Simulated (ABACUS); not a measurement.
# HgS (Fm-3m) in ABACUS: a series of runs, part 2 of 3

ABACUS 3.10.1. Earlier steps stand in the parts before.

**3. Relaxation of cell and atoms, AM05**

Input file INPUT:

```
INPUT_PARAMETERS
suffix              HgS
calculation         cell-relax
basis_type          pw
pseudo_dir          ./
latname             fcc
symmetry            1
dft_functional      GGA_X_AM05+GGA_C_AM05
ecutwfc             55
pseudo_rcut         10
nspin               1
nbands              17
ks_solver           dav
smearing_method     fd
smearing_sigma      0.00367493
scf_thr             1e-08
scf_nmax            100
mixing_type         broyden
mixing_beta         0.7
cal_force           1
cal_stress          1
ecutrho             440
relax_nmax          60
force_thr_ev        0.01
relax_method        cg
out_stru            1
stress_thr          1
kpar                4
```

Input file STRU:

```
ATOMIC_SPECIES
Hg 200.5920 Hg_ONCV_PBE-1.0.oncvpsp.upf
S 32.0600 s_pbe_v1.4.uspp.F.UPF

LATTICE_CONSTANT
10.5475630564

ATOMIC_POSITIONS
Direct

Hg
0.0
1
0.0000000000 0.0000000000 0.0000000000 1 1 1

S
0.0
1
0.5000000000 0.5000000000 0.5000000000 1 1 1
```

Input file KPT:

```
K_POINTS
0
Gamma
6 6 6 0 0 0
```

Potentials or basis: SSSP 1.3 efficiency PBE, plane waves.

Run with:

```console
OMP_NUM_THREADS=1 mpirun -np 4 abacus > log
```

running log:

```text
ABACUS v3.10.1

               Atomic-orbital Based Ab-initio Computation at UStc

 ------------------------------------------------------------------------------------

 READING GENERAL INFORMATION
                           global_out_dir = OUT.HgS/
                           global_in_card = INPUT
                               pseudo_dir = ./
                              orbital_dir =
                                    DSIZE = 4
                                    GSIZE = 1

 READING UNITCELL INFORMATION
                                    ntype = 2
                  lattice constant (Bohr) = 10.5476
              lattice constant (Angstrom) = 5.58153

 READING ATOM TYPE 1
                               atom label = Hg
                      L=0, number of zeta = 1
                      L=1, number of zeta = 1
                      L=2, number of zeta = 1
             number of atom for this type = 1

 READING ATOM TYPE 2
                               atom label = S
                      L=0, number of zeta = 1
                      L=1, number of zeta = 1
                      L=2, number of zeta = 1
             number of atom for this type = 1

                        TOTAL ATOM NUMBER = 2
DIRECT COORDINATES
[... 490 lines left out ...]
    atom                   x                   y                   z     mag                  vx                  vy                  vz
taud_Hg1            0.0000000000        0.0000000000        0.0000000000  0.0000        0.0000000000        0.0000000000        0.0000000000
taud_S1            0.5000000000        0.5000000000        0.5000000000  0.0000        0.0000000000        0.0000000000        0.0000000000

                          Volume (Bohr^3) = 273.891080
                             Volume (A^3) = 40.586422
[... 10 lines left out ...]
 -------------------------------------------
 STEP OF RELAXATION : 3
 -------------------------------------------

[... set-up of the moved cell ...]

 PW ALGORITHM --------------- ION=   3  ELEC=   1--------------------------------
 Notice: Threshold on eigenvalues was too large.
 hsover_error=0.260000 > DRHO=0.000224
 Origin diag ethr = 0.010000
 New diag ethr = 0.000001

 Density error is 0.000128437630
                          Error Threshold = 0.000000860081
----------------------------------------------------------
     Energy           Rydberg                 eV
----------------------------------------------------------
 E_KohnSham     -333.7258766350      -4540.5734922809
 E_Harris       -333.8241670455      -4541.9108019220
 E_Fermi        0.8484135122         11.5432580263
----------------------------------------------------------

[... 4 further cycles ...]
 PW ALGORITHM --------------- ION=   3  ELEC=   6--------------------------------

 Density error is 0.000000004038
                          Error Threshold = 0.000000000127
----------------------------------------------------------
     Energy           Rydberg                 eV
----------------------------------------------------------
 E_KohnSham     -333.7259035349      -4540.5738582735
 E_KS(sigma->0) -333.7252414689      -4540.5648504028
 E_Harris       -333.7249529474      -4540.5609248663
 E_band         -30.3215786975       -412.5462426410
 E_one_elec     -169.5106385911      -2306.3105564581
 E_Hartree      90.4456054220        1230.5755927996
 E_xc           -35.3796815130       -481.3652620016
 E_Ewald        -219.2798647208      -2983.4556168719
 E_entropy(-TS) -0.0013241321        -0.0180157414
 E_descf        0.0000000000         0.0000000000
[... 104 lines left out ...]
 Largest gradient in stress is 0.323359 kbar.
 Threshold is 1.000000 kbar.

 Relaxation is converged!

 --------------------------------------------
 !FINAL_ETOT_IS -4540.5738582735093587 eV
 --------------------------------------------
```

stdout:

```text
ABACUS v3.10.1

               Atomic-orbital Based Ab-initio Computation at UStc

 dft_functional readin is: GGA_X_AM05+GGA_C_AM05
 dft_functional in pseudopot file is: PBE
 Please make sure this is what you need
 dft_functional readin is: GGA_X_AM05+GGA_C_AM05
 dft_functional in pseudopot file is: PBE
 Please make sure this is what you need
[... 83 lines left out ...]
 TOTAL-STRESS (KBAR)
----------------------------------------------------------------
         0.3233586784        -0.0000000000        -0.0000000000
         0.0000000000         0.3233586784         0.0000000000
         0.0000000000        -0.0000000000         0.3233586784
----------------------------------------------------------------
 TOTAL-PRESSURE: 0.323359 KBAR

 ETOT DIFF (eV)       : -0.004651
 LARGEST GRAD (eV/A)  : 0.000000
```

Results:

* Free energy: -4540.5739 eV
* Relaxed volume: 20.29 Å³/atom
* Relaxed cell: a = 3.857 Å, b = 3.857 Å, c = 3.857 Å, α = 60.00°, β = 60.00°, γ = 60.00°
* Space group after relaxing (to 0.05 Å): Fm-3m (No. 225)
* Energy gained by relaxing: 21.0 meV/atom
* Ionic steps: 3
* Pressure after relaxing: 0.0 GPa
* Band gap on the k mesh: none (metal or under the smearing width)

The path:
```tsv
step	energy change (eV)	largest force (eV/Å)	pressure (GPa)	volume (Å³)
1	0.0000	0.0000	-4.37	43.47
2	-0.0374	0.0000	1.72	39.72
3	-0.0421	0.0000	0.03	40.59
```

Final structure:
```cif
data_structure
_symmetry_space_group_name_H-M 'P 1'
_symmetry_Int_Tables_number 1
_cell_length_a 3.8574
_cell_length_b 3.8574
_cell_length_c 3.8574
_cell_angle_alpha 60.000
_cell_angle_beta 60.000
_cell_angle_gamma 60.000
_cell_volume 40.59
loop_
_atom_site_label
_atom_site_type_symbol
_atom_site_fract_x
_atom_site_fract_y
_atom_site_fract_z
_atom_site_occupancy
Hg1 Hg 0.00000 0.00000 0.00000 1
S1 S 0.50000 0.50000 0.50000 1
```

Caveat: the potentials were made for another functional, which shifts forces and pressure. Spin-orbit coupling is left out, which matters for the levels of Hg.

**4. Single point, PBE**

Input file run_abacus.py:

```python
"""ABACUS run from a structure file: ASE reads it, the script writes STRU, KPT and INPUT."""
import re
import subprocess
from ase.io import read
from ase.units import Bohr

atoms = read("HgS.xyz")
atoms = atoms[(-atoms.numbers).argsort(kind="stable")]  # ABACUS lists atoms element by element
pseudo = {'Hg': 'Hg_ONCV_PBE-1.2.upf', 'S': 'S_ONCV_PBE-1.2.upf'}
orbital = {'Hg': 'Hg_confined-atom_7au_4s3p3d1f.orb', 'S': 'S_confined-atom_7au_3s3p2d1f.orb'}
magmoms = None
kmesh = [7, 7, 7]
params = {
    'suffix': 'HgS',
    'calculation': 'scf',
    'basis_type': 'lcao',
    'pseudo_dir': './',
    'orbital_dir': './',
    'symmetry': 1,
    'dft_functional': 'pbe',
    'ecutwfc': 100,
    'pseudo_rcut': 10,
    'nspin': 1,
    'nbands': 23,
    'ks_solver': 'genelpa',
    'smearing_method': 'fd',
    'smearing_sigma': 0.00367493,
    'scf_thr': 1e-07,
    'scf_nmax': 100,
    'mixing_type': 'broyden',
    'mixing_beta': 0.7,
    'cal_force': 1,
    'cal_stress': 1,
    'out_mul': 1,
    'out_chg': 1,
}

symbols = atoms.get_chemical_symbols()
elements = list(dict.fromkeys(symbols))
lines = ["ATOMIC_SPECIES"] + [f"{e} {atoms.get_masses()[symbols.index(e)]:.4f} {pseudo[e]}" for e in elements]
if orbital:
    lines += ["", "NUMERICAL_ORBITAL"] + [orbital[e] for e in elements]
lines += ["", "LATTICE_CONSTANT", f"{1 / Bohr:.10f}", "", "LATTICE_VECTORS"]
lines += [" ".join(f"{x:.10f}" for x in v) for v in atoms.cell]
lines += ["", "ATOMIC_POSITIONS", "Direct"]
for e in elements:
    lines += ["", e, "0.0", str(symbols.count(e))]
    for i, p in enumerate(atoms.get_scaled_positions(wrap=False)):
        if symbols[i] == e:
            mag = "" if magmoms is None else " mag " + " ".join(str(x) for x in (magmoms[i] if isinstance(magmoms[i], list) else [magmoms[i]]))
            lines.append(" ".join(f"{x:.10f}" for x in p) + " 1 1 1" + mag)
open("STRU", "w").write("\n".join(lines) + "\n")
open("KPT", "w").write("K_POINTS\n0\nGamma\n%d %d %d 0 0 0\n" % tuple(kmesh))
open("INPUT", "w").write("INPUT_PARAMETERS\n" + "".join(f"{k:<20s}{v}\n" for k, v in params.items()))

done = subprocess.run(['mpirun', '-np', '4', 'abacus'])
if done.returncode:
    raise SystemExit(done.returncode)
log = open("OUT.HgS/running_scf.log").read()
print("final energy (eV):", re.findall(r"FINAL_ETOT_IS (\S+)", log))
```

Input file HgS.xyz:

```xyz
2
Lattice="0.0000000000 2.7907650000 2.7907650000 2.7907650000 0.0000000000 2.7907650000 2.7907650000 2.7907650000 0.0000000000" Properties=species:S:1:pos:R:3 pbc="T T T"
Hg     0.0000000000      0.0000000000      0.0000000000
S      2.7907650000      2.7907650000      2.7907650000
```

Potentials or basis: SG15 ONCV 1.2 PBE, TZDP LCAO (the cutoffs set its grid).

Run with:

```console
OMP_NUM_THREADS=1 python run_abacus.py > log
```

Hardware: 4 MPI ranks of Intel Xeon 6975P-C (Granite Rapids), shared host.

It converged, with:

- Free energy: -4499.7860 eV
- Pressure: -0.2 GPa
- Band gap on the k mesh: none (metal or under the smearing width)
- Mulliken charges: Hg +0.38; S -0.38 e

Levels at points of the mesh, in eV from the Fermi level:
```
           k point  band 11  band 12  band 13  band 14  band 15  band 16
(0.00, 0.00, 0.00)    -1.28    -1.28    -1.28    -0.94     9.58     9.58
```

Caveat: the atomic orbitals were generated for these runs and aren't a published set; Mulliken charges move with the basis; the basis of atomic orbitals isn't converged, which shifts pressures, moduli and gaps. The run has no spin-orbit coupling, so splittings on Hg are missing.

[end of part 2 of 3]
